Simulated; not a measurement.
# InGaN2: a single-point run

Wanted: a converged single-point run for InGaN2, and a check of what comes out. The structure is shown as the input types it.

Program: an electronic-structure code. Level of theory: density functional or hybrid calculation with the settings of its input, plane waves (as first typed). These are calculated values, not measurements.

## 1. The system as given

The structure is trigonal, space group P3m1 (No. 156). The conventional cell has a = 3.359 Å, b = 3.359 Å, c = 5.505 Å, α = 90.00°, β = 90.00°, γ = 120.00°. In (site symmetry 3m) has 4 N at 2.10 to 2.18 Å as nearest neighbours. Ga (site symmetry 3m) has 4 N at 1.92 to 2.03 Å as nearest neighbours. N (site symmetry 3m) is surrounded by 1 Ga at 1.92 Å and 3 In at 2.10 Å. N (site symmetry 3m) has 3 Ga at 2.03 Å and 1 In at 2.18 Å as nearest neighbours.

Structure file:

```cif
data_structure
_symmetry_space_group_name_H-M 'P3m1'
_symmetry_Int_Tables_number 156
_cell_length_a 3.3594
_cell_length_b 3.3594
_cell_length_c 5.5048
_cell_angle_alpha 90.000
_cell_angle_beta 90.000
_cell_angle_gamma 120.000
_cell_volume 53.80
loop_
_atom_site_label
_atom_site_type_symbol
_atom_site_symmetry_multiplicity
_atom_site_Wyckoff_symbol
_atom_site_fract_x
_atom_site_fract_y
_atom_site_fract_z
_atom_site_occupancy
In1 In 1 a 0.00000 0.00000 0.99763 1
Ga1 Ga 1 c 0.66667 0.33333 0.49548 1
N1 N 1 c 0.66667 0.33333 0.14620 1
N2 N 1 a 0.00000 0.00000 0.60229 1
```

## 2. Running it

input.yaml reads:

```yaml
crystal:
  lattice:
    - [3.3593852046, 0.0, 0.0]
    - [-1.6796926023, 2.9093129283, 0.0]
    - [0.0, 0.0, 5.5048224256]
  atoms:
    - { symbol: In, position: [0.0, 0.0, 0.9976331363] }
    - { symbol: Ga, position: [0.6666666667, 0.3333333333, 0.4954792141] }
    - { symbol: "N", position: [0.6666666667, 0.3333333333, 0.1462007795] }
    - { symbol: "N", position: [0.0, 0.0, 0.60228587] }
kpoints:
  mp_grid: { grid: [6, 6, 4] }
hamiltonian:
  xc: pbesol
scf:
  occupations: { method: fixed }
  n_extra_bands: 5
  max_iter: 86
output:
  forces: true
  stress: true
  eigenvalues: true
basis:
  ecutrho_ratio: 1
```

Run with:

```bash
$ dft run input.yaml --threads 4 --pin off --max-ram 4608MiB --backend cpu --events-out ev --progress --plain --runs-dir out
```

What happens when this is run?

The run converged and reported no error, with warnings (cutoff below recommended). Its log warns: «basis.ecutrho_ratio = 1 (ecutrho = 420 eV) is below the records' recommended 1680 eV»

The suspect setting: basis.ecutrho_ratio is 1. The grid or cutoff for the density and potential is too coarse for the wavefunction basis: a density holds Fourier components up to twice the waves' wavevector.

To check: delete basis.ecutrho_ratio (the default then holds).

Run times: of two timed runs behind this (inputs of 4 atoms), the shorter took 1.9 s of wall time and the longer 2.6 s, on 4 threads of AMD EPYC (Zen 3). Of these: PBEsol single point, 2.6 s. The hosts were shared, so the times are rough. The program was a development build.
